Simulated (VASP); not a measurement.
Input of a VASP 6.6.1 run:

File run.py:

```python
from ase.calculators.vasp import Vasp
from ase.eos import EquationOfState
from ase.io import Trajectory
from ase.spacegroup import crystal
from ase.units import GPa

atoms = crystal(
    ['Tl', 'Cl'],
    basis=[[0.0, 0.0, 0.0], [0.5, 0.5, 0.5]],
    spacegroup=221,
    setting=1,
    cellpar=[3.834, 3.834, 3.834, 90.0, 90.0, 90.0],
    primitive_cell=True,
)
calc = Vasp(
    directory='calc',
    xc='pbe',
    pp='PBE',
    setups='recommended',
    prec='Accurate',
    encut=520,
    ediff=1e-06,
    ismear=0,
    sigma=0.05,
    lreal=False,
    lasph=True,
    nelm=100,
    algo='Normal',
    isif=2,
    lwave=False,
    lcharg=False,
    ivdw=2,
    kpts=[7, 7, 7],
    gamma=True,
)
atoms.calc = calc
cell = atoms.cell.copy()
volumes, energies = [], []
traj = Trajectory('eos.traj', 'w')
for x in [0.94, 0.96, 0.98, 1.0, 1.02, 1.04, 1.06]:
    atoms.set_cell(cell * x ** (1 / 3), scale_atoms=True)
    volumes.append(atoms.get_volume())
    energies.append(atoms.get_potential_energy())
    traj.write(atoms)
    print(f'{x:5.2f} {volumes[-1]:12.5f} {energies[-1]:14.6f}')

v0, e0, B = EquationOfState(volumes, energies, eos='birchmurnaghan').fit()
print(f'V0 = {v0:.4f} A^3, E0 = {e0:.6f} eV, B = {B / GPa:.2f} GPa')
```

Potentials or basis: VASP PAW PBE potentials, release 64 (Tl_d, Cl).

Run with:

```console
$ python run.py
```

Task: Estimate the Hirshfeld charges.

Result: Tl +0.28; Cl -0.28 e.

Task: Estimate the bulk modulus.

Result: 25 GPa.

Energy against volume, from the lowest point:
| volume (Å³/atom) | energy (meV/atom) |
| --- | --- |
| 26.488 | 28.93 |
| 27.052 | 18.59 |
| 27.615 | 10.74 |
| 28.179 | 5.13 |
| 28.743 | 1.64 |
| 29.306 | 0.00 |
| 29.870 | 0.09 |

The run has no spin-orbit coupling, so splittings on Tl are missing. Zero-point motion and thermal expansion aren't in these numbers.

The VASP run behind this (2 atoms in its input) took 76 s of wall time on one MPI rank of Intel Xeon 6975P-C (Granite Rapids). The host was shared with other jobs.
